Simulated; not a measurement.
SnO: the effect of functional

Crystal: SnO.

```xyz
4
Lattice="3.8137 0.0000 0.0000 0.0000 3.8137 0.0000 0.0000 0.0000 4.8869" Properties=species:S:1:pos:R:3 pbc="T T T"
Sn    1.9068    0.0000    3.7367
Sn    0.0000    1.9068    1.1503
O     0.0000    0.0000    0.0000
O     1.9068    1.9068    0.0000
```

The cell is a database's computed one.

Alike in all runs:

```yaml
Program: an electronic-structure code
Task: band structure
Potentials_or_basis: all-electron LAPW, scalar-relativistic
Cutoff: 318 eV (chosen from the basis error)
Basis_error_allowed: 0.002 eV/atom
k_mesh: 7 × 7 × 6
Occupations: fermi-dirac, width 0.05 eV
Spin: no spin polarisation
```

| functional | gap on the mesh (eV) | pressure (GPa) | largest force (eV/Å) |
| --- | --- | --- | --- |
| PBEsol | 0.36 | -0.6 | 0.07 |
| LDA | 0.46 | -3.3 | 0.24 |
| r2SCAN | ? | ? | ? |

Q: What does the run with functional r2SCAN give?

A: gap on the mesh 0.50 eV; pressure -0.4 GPa; largest force 0.13 eV/Å.

Caveats: spin-orbit coupling is left out, which moves the levels of the heavy elements; the mesh misses the band edges, which the band path finds closer together.

Runs at the PBE level aren't shown here.

Wall times with 4 atoms in the input: PBEsol band structure, 26 s; LDA band structure, 28 s; r2SCAN band structure, 32 s. They ran on 2 threads of Arm Neoverse V2. The times give a sense of scale, and aren't a controlled comparison. The hosts were shared, so the times are rough. The program was a development build.
